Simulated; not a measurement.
**Te2W: an elastic constant from a strain scan**

Computed with DFT PBEsol, scalar-relativistic, plane waves, PAW. The runs took a 420 eV cutoff, a Γ-centred 12×12×1 mesh and Gaussian smearing (0.05 eV). Spin–orbit coupling is left out, which can shift energies with elements as heavy as these. No spin polarisation. Energies are free energies at this smearing, counted from the undisturbed cell; pressure is positive in compression.

Zero of the scan (relaxed at this level; this form isn't the usual structure):

```xyz
9
Lattice="3.4964 0.0000 0.0000 -1.7482 3.0280 0.0000 0.0000 0.0000 30.9964" Properties=species:S:1:pos:R:3 pbc="T T T"
Te   -1.7482    3.0280    1.8132
Te    0.0000    2.0186   22.1612
Te    0.0000    2.0186    5.2116
Te    0.0000    2.0186   25.7849
Te    0.0000    2.0186    8.8352
Te   -1.7482    3.0280   29.1833
W    -1.7482    3.0280   23.9708
W    -1.7482    3.0280    7.0256
W     0.0000    2.0186    0.0000
```

The cell holds layers and no dispersion correction was added, so their binding is poorly described.

The cell is strained by ε times the Voigt pattern (0, 0, 0, 1, 0, 0) (xx, yy, zz, yz, xz, xy; engineering shear) with fractional coordinates fixed. The cell holds 9 atoms in V0 = 328.16 Å³. The stress column is τ = (1/V0) dE/dε, got from the stress tensor σ (compression positive) at each point as −det(1 + εP) σ : P(1 + εP)⁻¹, with P the pattern as a tensor.

```csv
ε,ΔE (meV/atom),τ (GPa)
-0.0525,22.282,-3.740
-0.0450,16.359,-3.201
-0.0300,7.262,-2.129
-0.0150,1.813,-1.063
0.0000,0.000,0.000
0.0150,1.813,1.063
0.0300,7.262,2.129
0.0450,16.359,3.201
0.0525,22.282,3.740
0.0600,?,?
```

Which combination of elastic constants does this scan measure, and how large is it?

For small ε, τ = τ0 + Kε with K = pᵀCp, which for this pattern is C44 in the Cartesian frame shown. The parabola through τ at ε = -0.0150, 0 and 0.0150 has slope K = 71 GPa at zero. The energies per cell, E = NΔE, of the same two points give K = 2[E(ε₊)/ε₊ − E(ε₋)/ε₋]/[(ε₊ − ε₋)V0] = 71 GPa, in agreement. These are clamped-ion values.

Predict the withheld row at ε = 0.0600 from the harmonic law, and compare.

ΔE = V0(τ0 ε + Kε²/2)/N = 29.037 meV/atom and τ = 4.25 GPa. The calculation gives 29.128 meV/atom and 4.28 GPa, a miss of 0.3 % of the harmonic energy, so the harmonic law still holds here.

Forces appear on the atoms along this scan, and letting them relax would lower the energy and soften the response.

Cost: 6 runs of about 12 core-minutes in all, on Intel Xeon Processor @ 2.70GHz (shared hosts).